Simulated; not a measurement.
**ScCuO2: reading a single point**

```
CELL_PARAMETERS angstrom
3.25256 0.00000 0.00000
-3.25256 5.63359 0.00000
0.00000 0.00000 11.52677
ATOMIC_POSITIONS crystal
Cu 0.33330 0.33335 0.25000
Cu 0.33330 0.83335 0.25000
Cu 0.66660 0.16665 0.75000
Cu 0.66660 0.66665 0.75000
Sc 0.00000 0.00000 0.00000
Sc 0.00000 0.50000 0.00000
Sc 0.00000 0.00000 0.50000
Sc 0.00000 0.50000 0.50000
O 0.33330 0.33335 0.08953
O 0.33330 0.83335 0.08953
O 0.66660 0.16665 0.58953
O 0.66660 0.66665 0.58953
O 0.33330 0.33335 0.41047
O 0.33330 0.83335 0.41047
O 0.66670 0.16670 0.91047
O 0.66670 0.66670 0.91047
```

Level: PBE, with U_eff = 2.57 eV on Cu d (all-electron-ortho-atomic projectors), collinear spin; 420 eV; 6×3×2 Γ-centred mesh; fermi-dirac occupations (width 0.1 eV); the program, fixed geometry.

The state carries no moments; the state need not be the lowest.

- Electronic structure: The gap on the k mesh is 2.73 eV; the mesh may miss the band edges, so the true gap of this level can be smaller.
- Charges: Bader charges in e: Sc +2.04, Cu +0.54, O -1.29. In the mean Sc gives up most and O takes most.
- Band edges: Within 0.7 eV of the edges, the states project mainly on Cu d (62 %) and O p (23 %) below the gap and on Sc d (51 %) and Cu s (16 %) above it.
- Forces: The largest is on O11 (and as large on other atoms): 0.27 eV/Å, components (0.00, 0.00, -0.27). It makes 180° with the line to a nearest neighbour, Cu3 at 1.85 Å, pointing away from it.
- Contacts: Cu–O at 1.85 Å: least valence density 0.81 e/Å³ and ELF 0.23 there. Sc–O at 2.14 Å: least valence density 0.46 e/Å³ and ELF 0.15 there. Both are smooth PAW fields, read partly inside the augmentation spheres.

Origin: a database entry at a rescaled volume. Caveats: the input typed no starting moments; an odd or shifted mesh can miss the band edges, so this level's true gap may be smaller.

The run behind this (16 atoms in its input) took 1.7 min on 2 threads (processor not recorded). The program was a development build.
